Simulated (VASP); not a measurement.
# Na2S (Fm-3m) in VASP: a series of runs

Runs on Na2S. Level: PBEsol. Tasks: single point.

All numbers are computed with VASP 6.6.1; they aren't measurements. Logs are shortened: lines on timing, memory, paths and dates and some standing lists are left out, and cuts for length are marked.

### 1 Starting point

The structure is cubic, space group Fm-3m (No. 225). The conventional cell has a = 6.502 Å, b = 6.502 Å, c = 6.502 Å, α = 90.00°, β = 90.00°, γ = 90.00°. Around Na (site symmetry -43m) lie 4 S at 2.82 Å. Around S (site symmetry m-3m) lie 8 Na at 2.82 Å.

### 2 Single point, PBEsol

INCAR

```
PREC = Accurate ; ENCUT = 520
EDIFF = 1E-7 ; ISMEAR = 0
SIGMA = 0.02 ; LREAL = F
LASPH = T ; NELM = 100
ALGO = Normal ; ISIF = 2
LWAVE = F ; LCHARG = F
GGA = PS ; NBANDS = 17
```

KPOINTS

```
regular mesh
0
Gamma
  8 8 8
```

POSCAR

```
Na2S
1.0
    0.0000000000      3.2508104265      3.2508104265
    3.2508104265      0.0000000000      3.2508104265
    3.2508104265      3.2508104265      0.0000000000
Na S
2 1
Direct
    0.2500000000      0.2500000000      0.2500000000
    0.7500000000      0.7500000000      0.7500000000
    0.0000000000      0.0000000000      0.0000000000
```

Potentials or basis: VASP PAW PBE potentials, release 64 (Na_pv, S).

On the command line:

```console
$ cat potpaw_PBE.64/Na_pv/POTCAR potpaw_PBE.64/S/POTCAR > POTCAR
$ mpirun -np 1 vasp_std > vasp.out
```

OUTCAR:

```text
PREC = Accurate
   ENCUT = 520
   EDIFF = 1E-7
   ISMEAR = 0
   LREAL = F
   LASPH = T
   NELM = 100
   ISIF = 2
   GGA = PS

 ion  position               nearest neighbor table
   1  0.250  0.250  0.250-
   2  0.750  0.750  0.750-
   3  0.000  0.000  0.000-

  LATTYP: Found a face centered cubic cell.
 ALAT       =     6.5016208530

  Lattice vectors:

 A1 = (   0.0000000000,   3.2508104265,   3.2508104265)
 A2 = (   3.2508104265,   0.0000000000,   3.2508104265)
 A3 = (   3.2508104265,   3.2508104265,   0.0000000000)

Analysis of symmetry for initial positions (statically):
=====================================================================
 Subroutine PRICEL returns:
 Original cell was already a primitive cell.

 Routine SETGRP: Setting up the symmetry group for a
 face centered cubic supercell.

 Subroutine GETGRP returns: Found 48 space group operations
 (whereof 48 operations were pure point group operations)
 out of a pool of 48 trial point group operations.

The static configuration has the point symmetry O_h .

Analysis of symmetry for dynamics (positions and initial velocities):
=====================================================================
 Subroutine PRICEL returns:
 Original cell was already a primitive cell.

 Routine SETGRP: Setting up the symmetry group for a
 face centered cubic supercell.

 Subroutine GETGRP returns: Found 48 space group operations
 (whereof 48 operations were pure point group operations)
 out of a pool of 48 trial point group operations.

The dynamic configuration has the point symmetry O_h .

 Subroutine INISYM returns: Found 48 space group operations
 (whereof 48 operations are pure point group operations),
 and found     1 'primitive' translations

----------------------------------------------------------------------------------------

                                     Primitive cell

  volume of cell :      68.7076

  direct lattice vectors                    reciprocal lattice vectors
     0.000000000  3.250810427  3.250810427    -0.153807800  0.153807800  0.153807800
     3.250810427  0.000000000  3.250810427     0.153807800 -0.153807800  0.153807800
     3.250810427  3.250810427  0.000000000     0.153807800  0.153807800 -0.153807800

  length of vectors
     4.597340194  4.597340194  4.597340194     0.266402924  0.266402924  0.266402924

  position of ions in fractional coordinates (direct lattice)
     0.250000000  0.250000000  0.250000000
     0.750000000  0.750000000  0.750000000
     0.000000000  0.000000000  0.000000000

  ion indices of the primitive-cell ions
   primitive index   ion index
                 1           1
                 2           2
                 3           3

----------------------------------------------------------------------------------------

 KPOINTS: regular mesh

Automatic generation of k-mesh.
 Grid dimensions read from file:
 generate k-points for:    8    8    8

 Generating k-lattice:

  Cartesian coordinates                     Fractional coordinates (reciprocal lattice)
    -0.019225975  0.019225975  0.019225975     0.125000000  0.000000000  0.000000000
     0.019225975 -0.019225975  0.019225975     0.000000000  0.125000000  0.000000000
     0.019225975  0.019225975 -0.019225975     0.000000000  0.000000000  0.125000000

  Length of vectors
     0.033300366  0.033300366  0.033300366

  Shift w.r.t. Gamma in fractional coordinates (k-lattice)
     0.000000000  0.000000000  0.000000000

 Subroutine IBZKPT returns following result:
 ===========================================

 Found     29 irreducible k-points:

 Following reciprocal coordinates:
            Coordinates               Weight
  0.000000  0.000000  0.000000      1.000000
  0.125000  0.000000  0.000000      8.000000
  0.250000  0.000000  0.000000      8.000000
  0.375000  0.000000  0.000000      8.000000
  0.500000  0.000000  0.000000      4.000000
  0.125000  0.125000  0.000000      6.000000
[... 16 lines left out ...]
  0.500000  0.250000  0.125000     48.000000
 -0.375000  0.250000  0.125000     24.000000
 [... further k-points ...]
   k-points           NKPTS =     29   k-points in BZ     NKDIM =     29   number of bands    NBANDS=     17
   number of dos      NEDOS =    301   number of ions     NIONS =      3
   total plane-waves  NPLWV =  46656
   dimension x,y,z NGX =    36 NGY =   36 NGZ =   36
   dimension x,y,z NGXF=    72 NGYF=   72 NGZF=   72
   ions per type =               2   1
   NGX,Y,Z   is equivalent  to a cutoff of  13.02, 13.02, 13.02 a.u.
   NGXF,Y,Z  is equivalent  to a cutoff of  26.04, 26.04, 26.04 a.u.
 SYSTEM =  unknown system
   PREC   = accura    normal or accurate (medium, high low for compatibility)
   ISTART =      0    job   : 0-new  1-cont  2-samecut
   ICHARG =      2    charge: 1-file 2-atom 10-const
   ISPIN  =      1    spin polarized calculation?
   LNONCOLLINEAR =      F non collinear calculations
   LSORBIT =      F    spin-orbit coupling
   LASPH  =      T    aspherical Exc in radial PAW
   ENCUT  =  520.0 eV  38.22 Ry    6.18 a.u.   8.55  8.55  8.55*2*pi/ulx,y,z
   NELM   =    100;   NELMIN=  2; NELMDL= -5     # of ELM steps
   EDIFF  = 0.1E-06   stopping-criterion for ELM
   LREAL  =      F    real-space projection
   EDIFFG = 0.1E-05   stopping-criterion for IOM
   NSW    =      0    number of steps for IOM
   IBRION =     -1    ionic relax: 0-MD 1-quasi-New 2-CG
   NFREE  =      0    steps in history (QN), initial steepest desc. (CG)
   ISIF   =      2    stress and relaxation
   ISYM   =      2    0-nonsym 1-usesym 2-fastsym
   POTIM  = 0.5000    time-step for ionic-motion
   TEBEG  =    0.0;   TEEND  =   0.0 temperature during run
   PSTRESS=    0.0 pullay stress
   NELECT =      20.0000    total number of electrons
   NUPDOWN=      -1.0000    fix difference up-down
   EMIN   =  10.00;   EMAX   =-10.00  energy-range for DOS
   EFERMI =   0.00;   METHOD = LEGACY
   ISMEAR =     0;   SIGMA  =   0.02  broadening in eV -4-tet -1-fermi 0-gaus
   EFERMI_NEDOS =   21; number of points for ismear=-14 and -15
   IALGO  =     38    algorithm
   IMIX   =      4    mixing-type and parameters
     AMIX     =   0.40;   BMIX     =  1.00
     AMIX_MAG =   1.60;   BMIX_MAG =  1.00
  volume/ion in A,a.u.               =      22.90       154.55
  Fermi-wavevector in a.u.,A,eV,Ry     =   1.084967  2.050290 16.016144  1.177153
  Thomas-Fermi vector in A             =   2.221070
   LORBIT       =      0    0 simple, 1 ext, 2 COOP (PROOUT), +10 PAW based schemes
   GGA     = PS    functional components
   LHFCALC =     F    Hartree Fock is set to
   AEXX    =    0.0000 exact exchange contribution
   IVDW    =     0    specifies the selected vdW correction
   LEPSILON=     F    determine dielectric tensor
   LRPA    =     F    only Hartree local field effects (RPA)
 non-spin polarized calculation
 Gauss-broadening in eV      SIGMA  =   0.02
  energy-cutoff  :      520.00
  volume of cell :       68.71
 maximum number of plane-waves:      1868
 NGX is ok and might be reduce to    36
   NGX = 17   NGY = 17   NGZ = 17

 number of electron      19.9999984 magnetization

 Free energy of the ion-electron system (eV)
  ---------------------------------------------------
  ext. energy  EPLUGINS =         0.00000000
  ---------------------------------------------------
  free energy    TOTEN  =       -10.37502512 eV

  energy without entropy =      -10.37502512  energy(sigma->0) =      -10.37502512

 E-fermi :   0.3250     XC(G=0):  -8.0227

 val. band max:        0.1890781385   @ k =   0.0000   0.0000   0.0000
 cond. band min:       2.6126625383   @ k =   0.0000   0.0000   0.0000
 fundamental gap:      2.4235843998
 Fermi energy:         0.3249513586

 k-point     1 :       0.0000    0.0000    0.0000
  band No.  band energies     occupation
      1     -21.8395      2.00000
      2     -21.8395      2.00000
      3     -21.8395      2.00000
      4     -21.7812      2.00000
      5     -21.7812      2.00000
      6     -21.7812      2.00000
[... 9 lines left out ...]
     16       9.5290      0.00000
     17      11.3804      0.00000

 k-point     2 :       0.1250    0.0000    0.0000
  band No.  band energies     occupation
      1     -21.8381      2.00000
      2     -21.8374      2.00000
      3     -21.8374      2.00000
      4     -21.7847      2.00000
      5     -21.7836      2.00000
      6     -21.7836      2.00000
[... 9 lines left out ...]
     16       9.1393      0.00000
     17      10.9358      0.00000

 k-point     3 :       0.2500    0.0000    0.0000
  band No.  band energies     occupation
      1     -21.8340      2.00000
      2     -21.8315      2.00000
      3     -21.8315      2.00000
      4     -21.7938      2.00000
      5     -21.7902      2.00000
      6     -21.7902      2.00000
[... 9 lines left out ...]
     16       9.3208      0.00000
     17      10.4946      0.00000

 k-point     4 :       0.3750    0.0000    0.0000
  band No.  band energies     occupation
      1     -21.8273      2.00000
      2     -21.8224      2.00000
      3     -21.8224      2.00000
      4     -21.8055      2.00000
      5     -21.8000      2.00000
      6     -21.8000      2.00000
[... 9 lines left out ...]
     16      10.3579      0.00000
     17      10.7733      0.00000

 k-point     5 :       0.5000    0.0000    0.0000
  band No.  band energies     occupation
      1     -21.8204      2.00000
      2     -21.8144      2.00000
      3     -21.8123      2.00000
      4     -21.8123      2.00000
      5     -21.8105      2.00000
      6     -21.8105      2.00000
[... 9 lines left out ...]
     16      11.6352      0.00000
     17      11.6352      0.00000

 k-point     6 :       0.1250    0.1250    0.0000
  band No.  band energies     occupation
      1     -21.8413      2.00000
      2     -21.8413      2.00000
      3     -21.8288      2.00000
      4     -21.7941      2.00000
      5     -21.7801      2.00000
      6     -21.7801      2.00000
[... 9 lines left out ...]
     16       9.7380      0.00000
     17      11.7368      0.00000

 k-point     7 :       0.2500    0.1250    0.0000
  band No.  band energies     occupation
      1     -21.8413      2.00000
      2     -21.8407      2.00000
      3     -21.8178      2.00000
      4     -21.8076      2.00000
      5     -21.7820      2.00000
      6     -21.7814      2.00000
[... 9 lines left out ...]
     16       9.9158      0.00000
     17      11.2631      0.00000

 k-point     8 :       0.3750    0.1250    0.0000
  band No.  band energies     occupation
      1     -21.8379      2.00000
      2     -21.8356      2.00000
      3     -21.8215      2.00000
      4     -21.8058      2.00000
      5     -21.7890      2.00000
      6     -21.7872      2.00000
[... 9 lines left out ...]
     16      10.7769      0.00000
     17      11.2012      0.00000
[... 203 lines left out ...]
      1     -21.8642      2.00000
      2     -21.8492      2.00000
      3     -21.8487      2.00000
      4     -21.7766      2.00000
      5     -21.7761      2.00000
      6     -21.7695      2.00000
[... 9 lines left out ...]
     16      12.0563      0.00000
     17      12.2954      0.00000

 k-point    20 :      -0.3750    0.3750    0.0000
  band No.  band energies     occupation
      1     -21.8641      2.00000
      2     -21.8436      2.00000
      3     -21.8414      2.00000
      4     -21.7845      2.00000
      5     -21.7830      2.00000
      6     -21.7683      2.00000
[... 9 lines left out ...]
     16      10.8822      0.00000
     17      13.1694      0.00000

 k-point    21 :       0.5000    0.5000    0.0000
  band No.  band energies     occupation
      1     -21.8686      2.00000
      2     -21.8518      2.00000
      3     -21.8518      2.00000
      4     -21.7733      2.00000
      5     -21.7733      2.00000
      6     -21.7662      2.00000
[... 9 lines left out ...]
     16      11.9424      0.00000
     17      12.2562      0.00000

 k-point    22 :       0.3750    0.2500    0.1250
  band No.  band energies     occupation
      1     -21.8479      2.00000
      2     -21.8347      2.00000
      3     -21.8233      2.00000
      4     -21.8044      2.00000
      5     -21.7894      2.00000
      6     -21.7761      2.00000
[... 9 lines left out ...]
     16      10.7805      0.00000
     17      11.8525      0.00000

 k-point    23 :       0.5000    0.2500    0.1250
  band No.  band energies     occupation
      1     -21.8502      2.00000
      2     -21.8368      2.00000
      3     -21.8249      2.00000
      4     -21.8005      2.00000
      5     -21.7919      2.00000
      6     -21.7765      2.00000
[... 9 lines left out ...]
     16      11.3115      0.00000
     17      12.1556      0.00000

 k-point    24 :      -0.3750    0.2500    0.1250
  band No.  band energies     occupation
      1     -21.8489      2.00000
      2     -21.8438      2.00000
      3     -21.8131      2.00000
      4     -21.8129      2.00000
      5     -21.7827      2.00000
      6     -21.7816      2.00000
[... 9 lines left out ...]
     16      10.8431      0.00000
     17      12.1726      0.00000

 [... further k-points ...]

------------------------ aborting loop because EDIFF is reached ----------------------------------------

  FORCE on cell =-STRESS in cart. coord.  units (eV):
  Direction    XX          YY          ZZ          XY          YZ          ZX
  --------------------------------------------------------------------------------------
  -------------------------------------------------------------------------------------
  Total        0.0272800      0.0272800      0.0272800      0.0000000      0.0000000     -0.0000000
  in kB        0.6361362      0.6361362      0.6361362      0.0000000      0.0000000     -0.0000000
  external PRESSURE =       0.6361362 kB  Pullay stress =       0.0000000 kB

 VOLUME and BASIS-vectors are now :
 -----------------------------------------------------------------------------
  energy-cutoff  :      520.00
  volume of cell :       68.71
      direct lattice vectors                 reciprocal lattice vectors
     0.000000000  3.250810427  3.250810427    -0.153807800  0.153807800  0.153807800
     3.250810427  0.000000000  3.250810427     0.153807800 -0.153807800  0.153807800
     3.250810427  3.250810427  0.000000000     0.153807800  0.153807800 -0.153807800

 POSITION                                       TOTAL-FORCE (eV/Angst)
 -----------------------------------------------------------------------------------
      1.62541      1.62541      1.62541        -0.000000     -0.000000      0.000000
      4.87622      4.87622      4.87622         0.000000      0.000000     -0.000000
      0.00000      0.00000      0.00000         0.000000     -0.000000     -0.000000
 -----------------------------------------------------------------------------------
    total drift:                                0.000000      0.000000      0.000000

  FREE ENERGIE OF THE ION-ELECTRON SYSTEM (eV)
  ---------------------------------------------------
  free  energy   TOTEN  =       -10.3750251204 eV

  energy  without entropy=      -10.3750251204  energy(sigma->0) =      -10.37502512
```

Run time: 14 s. Hardware: 1 thread of Intel Xeon 6975P-C (Granite Rapids), shared host; peak memory 0.2 GiB.

What came out:

```yaml
Free_energy: -10.3750 eV
Pressure: 0.1 GPa
Band_gap_on_the_k_mesh: 2.42 eV, direct
```

Levels at points of the mesh, in eV from the valence-band top:
```tsv
k point	band 7	band 8	band 9	band 10	band 11	band 12	band 13	band 14
(0.00, 0.00, 0.00)	-10.15	0.00	0.00	0.00	2.42	7.72	7.72	7.72
(0.50, 0.00, 0.00)	-9.89	-1.71	-0.14	-0.14	4.78	6.38	7.10	7.10
(0.50, 0.50, 0.00)	-9.81	-1.52	-0.47	-0.47	3.70	6.00	8.54	9.78
```

Caveat: the PAW data sets were made with another functional, which shifts forces and pressure a little.

### 3 Single point, PBEsol (clean slab, lower half held)

INCAR

```
ALGO = Normal
DIPOL = 0.5 0.5 0.499
EDIFF = 1E-7
ENCUT = 520
GGA = PS
IDIPOL = 3
ISIF = 2
ISMEAR = 0
LASPH = T
LCHARG = T
LDIPOL = T
LELF = T
LREAL = F
LVACPOTAV = T
LVHAR = T
LWAVE = F
NBANDS = 29
NELM = 100
PREC = Accurate
SIGMA = 0.05
```

KPOINTS

```
k-points
0
Gamma
  6 6 1
```

POSCAR

```
Na2S
1.0
    4.5973402215      0.0000000000      0.0000000000
   -2.2986701107      3.9814134216      0.0000000000
    0.0000000000      0.0000000000     22.6305688583
Na S
4 2
Direct
    0.0000000000      0.0000000000      0.3755981590
    0.3333333333      0.6666666667      0.4585327197
    0.6666666667      0.3333333333      0.5409496507
    0.0000000000      0.0000000000      0.6206677711
    0.6666666667      0.3333333333      0.4170654393
    0.3333333333      0.6666666667      0.5838873214
```

Potentials or basis: VASP PAW PBE potentials, release 64 (Na_pv, S).

On the command line:

```console
$ cat potpaw_PBE.64/Na_pv/POTCAR potpaw_PBE.64/S/POTCAR > POTCAR
$ mpirun -np 1 vasp_std > vasp.out
```

Wall time 1.9 min (1 thread of AMD EPYC 9R45 (Zen 5), shared host); peak memory 0.48 GiB.

Results (log left out):

```
Free energy                            : -20.1131 eV
Largest force                          : 0.239 eV/Å
Band gap on the k mesh                 : 2.31 eV, direct
Ionisation potential of the upper face : 4.07 eV
```

Forces on the atoms (eV/Å):
```
Na   0.000  0.000  0.164
Na   0.000  0.000  0.068
Na   0.000  0.000  0.000
Na   0.000  0.000  0.003
S    0.000  0.000 -0.239
S    0.000  0.000  0.003
```

Levels at points of the mesh, in eV from the valence-band top:
```csv
k point,band 16,band 17,band 18,band 19,band 20,band 21,band 22,band 23,band 24,band 25
"(0.00, 0.00, 0.00)",-0.39,-0.10,-0.10,0.00,0.00,2.31,3.03,3.72,4.34,4.41
"(0.50, 0.00, 0.00)",-1.38,-0.45,-0.39,-0.20,-0.20,4.01,4.54,4.80,5.00,5.63
```

Caveat: the PAW data sets were made with another functional, which shifts forces and pressure a little.
